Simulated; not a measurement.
The system is CoPd3.

```
CELL_PARAMETERS angstrom
3.85037 0.00000 0.00000
0.00000 3.85037 0.00000
0.00000 0.00000 3.85037
ATOMIC_POSITIONS crystal
Pd 0.50000 0.50000 0.00000
Pd 0.50000 0.00000 0.50000
Pd 0.00000 0.50000 0.50000
Co 0.00000 0.00000 0.00000
```

The cell comes from a database or a generator and needn't be the stable form of this composition.

Program: an electronic-structure code. Alike in all runs: task band structure; potentials or basis all-electron LAPW, scalar-relativistic; spin collinear, ferromagnetic start; cell as given; k mesh 7 × 7 × 7; smearing fermi-dirac 0.05 eV; basis error allowed 0.002 eV/atom.

Question: Order these runs on this cell by their pressure, lowest first.
A. level r2SCAN; cutoff (eV) 254
B. level PBEsol; cutoff (eV) 254
C. level LDA; cutoff (eV) 253

Answer: C (-13.4 GPa), B (-7.5 GPa), A (-0.5 GPa).

Not every run made on this cell is shown here.

Timing: 3 timed runs behind this (inputs of 4 atoms) took 20 to 91 s of wall time each, on 4 threads of Arm Neoverse V2. The hosts were shared, and the program was a development build.
